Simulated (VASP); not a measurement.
Here is a VASP 6.6.1 calculation.

The input INCAR:

```
SYSTEM = Zr2O3
  PREC = Accurate
  ENCUT = 520
  EDIFF = 1E-7
  ISMEAR = 0
  SIGMA = 0.1
  LREAL = .False.
  LASPH = .True.
  NELM = 100
  ALGO = Normal
  ISIF = 2
  LWAVE = .False.
  LCHARG = .False.
  GGA = PS
  NBANDS = 29
```

The input KPOINTS:

```
regular mesh
0
Gamma
  5 5 5
  0 0 0
```

File POSCAR:

```
Zr2O3
1.0
    0.0000000000      5.0700000000      5.0700000000
    2.5350000000      0.0000000000      2.5350000000
    2.5350000000      2.5350000000      0.0000000000
Zr O
2 3
Direct
    0.0000000000      0.0000000000      0.0000000000
    0.5000000000      0.0000000000      0.0000000000
    0.3750000000      0.7500000000      0.7500000000
    0.6250000000      0.2500000000      0.2500000000
    0.9037352071      0.7308431953      0.7308431953
```

Potentials or basis: VASP PAW PBE potentials, release 64 (Zr_sv, O).

Launch:

```sh
$ cat potpaw_PBE.64/Zr_sv/POTCAR potpaw_PBE.64/O/POTCAR > POTCAR
$ mpirun -np 1 vasp_std > vasp.out
```

(1) Estimate the pressure.

(2) Estimate the band gap on the k mesh.

## Answers

(1) -4.8 GPa.

(2) 0.17 eV, indirect (least direct gap 0.42 eV).

Caveat: the k mesh is coarse (spacing up to 0.43 Å⁻¹), so the values aren't converged; the PAW data sets were made with another functional, which shifts forces and pressure a little.

Run time: the PBEsol single point behind this (5 atoms in its input) needed 39 s of wall time on one MPI rank of Intel Xeon Platinum 8488C (Sapphire Rapids). The host was shared with other jobs, which can slow a run.
